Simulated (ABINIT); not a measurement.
The system is MnPt.

```
Pt Mn
1.0
     2.83000    0.00000    0.00000
     0.00000    2.83000    0.00000
     0.00000    0.00000    3.66000
Pt Mn
1 1
Cartesian
  1.4150 1.4150 1.8300
  0.0000 0.0000 0.0000
```

Base run:

- Program: ABINIT 10.8.3 (patched build)
- Functional: PBE
- Potentials or basis: PseudoDojo NC SR PBE v0.4.1 standard
- Cutoff: 1306 eV
- k mesh: 7 × 7 × 6
- Occupations: fermi-dirac, width 0.05 eV
- Spin: collinear spin, ferromagnetic start
- Starting moments: [0.0, 4.0] μB

Its results: band gap on the k mesh none (metal or under the smearing width); pressure 6.3 GPa; net moment 4.33 μB per cell; site moments Pt +0.39; Mn +3.67 μB.

Problem. After a change of settings the same cell gave: band gap on the k mesh none (metal or under the smearing width); pressure 5.2 GPa; net moment 4.24 μB per cell; site moments Pt +0.38; Mn +3.59 μB. Which change was it?
A. potentials or basis from PseudoDojo NC SR PBE v0.4.1 standard to unnamed-code NC PBE
B. potentials or basis from PseudoDojo NC SR PBE v0.4.1 standard to SG15 NC PBE v1.2; cutoff from 1306 eV to 952 eV
C. potentials or basis from PseudoDojo NC SR PBE v0.4.1 standard to PseudoDojo NC SR PBE v0.5 standard

Solution. A.

Time and hardware: 4 timed runs behind this (PBE single point; inputs of 2 atoms) took 2.6 to 4 min of wall time each, on one thread of Arm Neoverse V2. Launch command: `abinit run.abi > log 2>&1`. The hosts were shared with other jobs.
